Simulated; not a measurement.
ScS:

```
Sc S
1.0
     0.00000    2.58300    2.58300
     2.58300    0.00000    2.58300
     2.58300    2.58300    0.00000
Sc S
1 1
Direct
  0.50000 0.50000 0.50000
  0.00000 0.00000 0.00000
```

Base run:

```yaml
Program: an electronic-structure code
Functional: BLYP
Potentials_or_basis: built-in PAW
Cutoff: "420 eV (not typed: the program's choice for these potentials)"
k_mesh: 9 × 9 × 9
Occupations: fermi-dirac, width 0.05 eV
Spin: no spin polarisation
```

Its results: band gap on the k mesh none (metal or under the smearing width); pressure 8.3 GPa.

Task: After a change of settings the same cell gave: band gap on the k mesh none (metal or under the smearing width); pressure 6.0 GPa. Which change was it?
A. functional from BLYP to PBEsol
B. functional from BLYP to PBE
C. functional from BLYP to RPBE
D. functional from BLYP to LDA

Result: C.

Caveats: the PAW data sets come from PBE, with cores solved anew for the run's functional, which leaves a small shift of forces and pressure.

Timing: 13 timed runs behind this (inputs of 2 atoms) took 0.51 to 3.6 s of wall time each (median 1.1 s), on 2 threads of Arm Neoverse V2. The hosts were shared with other jobs. The program was a development build.
